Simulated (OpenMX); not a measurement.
Runs of OpenMX 3.8.5 on CaF2. Symmetry: P4/mmm, No. 123, tetragonal system. The conventional cell has a = 3.647 Å, b = 3.647 Å, c = 2.940 Å, α = 90.00°, β = 90.00°, γ = 90.00°. Ca (site symmetry 4/mmm) is surrounded by 8 F at 2.34 Å. F (site symmetry mmm) has 4 Ca at 2.34 Å and 4 F at 2.58 Å as nearest neighbours. The cell comes from a database or a generator and needn't be the stable form of this composition.

```tsv
cell	gap on the mesh (eV)	pressure (GPa)
P4/mmm, 13.03 Å³/atom	5.08	8.6
P4/mmm, 13.6 Å³/atom	(c)	4.2
P4/mmm, 12.47 Å³/atom	5.06	14.0
P4/mmm, 14.73 Å³/atom	(a)	(b)
P4/mmm, 14.17 Å³/atom	5.08	0.7
```

Alike in all rows: task single point; level PBE; potentials or basis OpenMX 2013 PBE set, Ca9.0-s3p2d1, F6.0-s2p2d1, grid cutoff 400 Ry; no spin polarisation; k mesh 5 × 5 × 7; smearing fermi-dirac 0.05 eV.

Q: Estimate the missing entries.

A: (a) 5.07; (b) -2.1; (c) 5.09.

Caveats: an odd mesh through Γ misses points on the zone boundary, where band edges often lie; the basis of atomic orbitals isn't converged, which shifts pressures, moduli and gaps.

Run times: 5 timed runs behind this (PBE single point; inputs of 3 atoms) took 95 s to 2 min of wall time each (median 1.8 min), on one thread of Arm Neoverse V2. Launch command: `openmx CaF2.dat -nt 1 > CaF2.std`. The hosts were shared with other jobs, which can slow a run.
